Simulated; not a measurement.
# NbAgO3 under changes of volume

One of the cells (13.032 Å³/atom); the others are scaled copies at fixed shape and fractional positions:

```
Ag Nb O
1.0
     4.02399    0.00000    0.00000
     0.00000    4.02399    0.00000
     0.00000    0.00000    4.02399
Ag Nb O
1 1 3
Direct
  0.50000 0.50000 0.50000
  0.00000 0.00000 0.00000
  0.00000 0.00000 0.50000
  0.00000 0.50000 0.00000
  0.50000 0.00000 0.00000
```

The cell comes from a database or a generator and needn't be the stable form of this composition.

- Program: an electronic-structure code
- Functional: PBE
- Potentials or basis: built-in PAW
- Cutoff: 420 eV (not typed: the program's choice for these potentials)
- k mesh: 7 × 7 × 7
- Occupations: fermi-dirac, width 0.05 eV
- Spin: no spin polarisation

```tsv
volume (Å³/atom)	energy over the lowest point (meV/atom)	pressure (GPa)	gap on the mesh (eV)
12.250	11.42	8.0	1.56
12.510	2.13	3.4	1.53
12.771	0.00	-0.6	1.50
13.032	4.03	-4.3	1.47
13.292	13.73	-7.5	1.43
13.553	28.21	-10.4	1.40
13.814	?	?	?
```

What does the run at 13.814 Å³/atom give?

Energy over the lowest point 47.32 meV/atom; pressure -13.0 GPa; gap on the mesh 1.37 eV.

Worked out: A Birch-Murnaghan fit of order 3 (a polynomial in V^(-2/3)) to the other rows has its minimum at 12.73 Å³/atom with B0 = V·E''(V) = 192 GPa and B' = 5.2. It gives 47.03 meV/atom at 13.814 Å³/atom, against the run's 47.32, and -dE/dV = -12.8 GPa, against -13.0. A straight line through the other rows of the gap, of slope -1.6 eV per unit of ln V, extrapolates to 1.37 eV, against the run's 1.37.

Energies are extrapolated to zero smearing.

Caveats: odd divisions of the mesh miss points on the zone boundary, where band edges often lie, so the gap on the mesh can be too wide.

A mesh can miss the band edges. Spin-orbit coupling on Ag, Nb is left out.

Run times: 7 timed runs behind this (PBE single point; inputs of 5 atoms) needed 1.1 to 1.6 s of wall time each (median 1.2 s), on 2 threads of Arm Neoverse V2. Launch command: `dft run input.yaml --threads 2 --pin off --max-ram 5120MiB --backend cpu --events-out ev --progress --plain --runs-dir out`. The hosts were shared with other jobs. The program was a development build.
